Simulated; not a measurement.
Rb₂O (started from an entry of an open crystallographic database), relaxed with r2SCAN, was run under altered settings. All numbers are computed, without spin polarisation but where a row says otherwise.

```xyz
3
Lattice="0.0000 3.3747 3.3747 3.3747 0.0000 3.3747 3.3747 3.3747 0.0000" Properties=species:S:1:pos:R:3 pbc="T T T"
Rb    1.6874    1.6874    1.6874
Rb    5.0621    5.0621    5.0621
O     0.0000    0.0000    0.0000
```

The base run's other keys:
```yaml
kpoints:
  mp_grid: { grid: [4, 4, 4] }
hamiltonian:
  xc: hse06
scf:
  occupations: { method: fixed }
  n_extra_bands: 4
```

It takes 14 iterations with 1459 plane waves at 420 eV and 8 k points, and leaves a mean stress of +0.29 GPa. The gap over this mesh is 2.681 eV. It ran on 4 threads of AMD EPYC 9R45 96-Core Processor (Zen 5) (shared host).

Outcomes, with energy and stress as changes against the base:
```tsv
setting	outcome	ΔF (meV/atom)	Δ mean stress (GPa)	gap on the mesh (eV)	iterations	wall time
scf.exx.singularity: wigner_seitz	converged	0.0	0.0	2.681	14	4.5 s
PBE hybrid, exx coeff 1.0, unscreened	converged	–	-3.3	9.898	23	5.8 s
PBE hybrid, exx coeff 0.5, omega 0.2078 1/Å	converged	–	-1.0	3.989	18	5.4 s
hamiltonian.xc: cam_b3lyp	converged	–	+0.1	5.505	19	5.6 s
scf.mixing.beta: 0.05	converged	0.0	0.0	2.681	15	4.2 s
```
A dash marks a value that wasn't obtained or can't be compared. Stress is positive in compression. The base took 4.5 s.

- PBE hybrid, exx coeff 1.0, unscreened. That is 100 % exact exchange, at all ranges, against HSE06's 25 % screened at 0.208 1/Å. The mean stress moves by -3.3 GPa and the gap on the mesh by +7.216 eV (to 9.898). Totals of different functionals aren't comparable.
- PBE hybrid, exx coeff 0.5, omega 0.2078 1/Å. That is 50 % exact exchange, screened with ω = 0.2078 1/Å, against HSE06's 25 % screened at 0.208 1/Å. The mean stress moves by -1.0 GPa and the gap on the mesh by +1.308 eV (to 3.989). Totals of different functionals aren't comparable.
- hamiltonian.xc: cam_b3lyp. The mean stress moves by +0.1 GPa and the gap on the mesh by +2.824 eV (to 5.505). It's another functional on the same cell, so totals aren't comparable.

Within 1 meV an atom, 0.1 GPa and 0.005 eV of the base stay: scf.exx.singularity: wigner_seitz; scf.mixing.beta: 0.05.

The stress of a hybrid is loosely converged in these runs.

The meshes of the hybrids are coarse, so their gaps aren't converged to the digits shown.
